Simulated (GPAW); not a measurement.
TiW in GPAW: the effect of target pressure

TiW:

```
W Ti
1.0
     1.59373   -2.25463    0.00000
     1.59373    2.25463    0.00000
     0.00000    0.00000    4.46812
W Ti
1 1
Direct
  0.50000 0.50000 0.50000
  0.00000 0.00000 0.00000
```

The cell comes from a database or a generator and needn't be the stable form of this composition.

Alike in all runs:

| Item | Value |
| --- | --- |
| Program | GPAW 26.7.0 |
| Task | relaxation of cell and atoms |
| Functional | PBEsol |
| Potentials or basis | PAW data sets generated in the run's folder for this functional |
| Cutoff | 600 eV |
| Basis | pw |
| k mesh | 7 × 7 × 5 |
| Occupations | fermi-dirac, width 0.05 eV |
| Spin | no spin polarisation |

Each run relaxes the cell or the atoms first.

| target pressure | target pressure | relaxed volume (Å³/atom) |
| --- | --- | --- |
| 0 GPa | - | 15.64 |
| 2 GPa | 2 GPa | 15.49 |
| 5 GPa | 5 GPa | 15.27 |
| 10 GPa | 10 GPa | 14.93 |
| 20 GPa | 20 GPa | ? |
| 30 GPa | 30 GPa | 13.90 |

Task: What does the run with target pressure 20 GPa give?

Result: Relaxed volume 14.37 Å³/atom.

Worked out: In Murnaghan's law V^(-B') rises as a straight line in P. The other rows fit best with B' = 4.3, V0 = 15.64 Å³/atom and B0 = 195 GPa, which gives 14.37 Å³/atom at 20 GPa, against the run's 14.37.

Caveats: the real-space grid changes only in steps as the cell moves.

Timing: 6 timed runs behind this (PBEsol cell relaxation; inputs of 2 atoms) took 83 s to 2.5 min of wall time each (median 1.9 min), on one thread of Arm Neoverse V2. The hosts were shared with other jobs.
